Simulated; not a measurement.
AlFe: all-electron results

```
Al Fe
1.0
     2.84551    0.00000    0.00000
     0.00000    2.84551    0.00000
     0.00000    0.00000    2.84551
Al Fe
1 1
Direct
  0.00000 0.00000 0.00000
  0.50000 0.50000 0.50000
```

Atoms are numbered in the order listed.

The cell is the one relaxed in the Materials Project (mp-2658), not relaxed further here; entries there can be hypothetical.

The magnetic state is the one reached from the start moments; no search over orders was made, so it needn't be the ground state.

All numbers are computed: DFT, r2SCAN, all-electron LAPW, scalar-relativistic; DFT, r2SCAN, PAW with the program's default frozen-core files, scalar-relativistic; DFT, r2SCAN, all-electron PAW with datasets made for the crystal, scalar-relativistic.

For LAPW: a Γ-centred 14×14×14 k mesh, Fermi–Dirac smearing of 0.08 eV, basis error target 0.5 meV/atom, spin-polarised from start moments Fe2 3 μB. PAW takes a cutoff of 500 eV at this cell (files made with PBE, cores remade for this functional). The crystal-made all-electron datasets (AE datasets) take a cutoff of 280 eV at this cell. The runs share mesh, smearing and spin set-up. Values come from LAPW unless marked.

```json
{
 "Pressure at this cell": "1.20 GPa",
 "Moment of the cell": "0.76 μB",
 "Density of states at the Fermi level (0.2 eV bin)": "2.13 states/eV per cell",
 "Band gap": "none: bands cross the Fermi level, a metal",
 "Moments in the spheres": "Al1 -0.05, Fe2 0.85 μB",
 "Volume per atom": "11.52 Å³"
}
```

Problem. Löwdin charges (with 0.17 e of the cell spilling out of the atomic basis, so their sizes and signs hang on that basis): what does the calculation give?

Solution. Al1 -0.29, Fe2 0.45 e.

Problem. Give the computed value. Contact hyperfine fields (crystal-made datasets).

Solution. Al1 -5.6, Fe2 -5.5 T, core polarisation included, positive along the moment of the spin-up electrons.

Problem. Bader charges (from the PAW run): what does the calculation give?

Solution. Al1 +1.94, Fe2 -1.94 e.

Timing: 3 timed runs behind this (inputs of 2 atoms) needed 47 s to 1.7 min of wall time each, on one thread of Arm Neoverse V2. Launch command: `dft run input.yaml --threads 1 --pin off --max-ram 3072MiB --backend cpu --events-out ev --progress --plain --runs-dir out`. The hosts were shared, and the program was a development build.
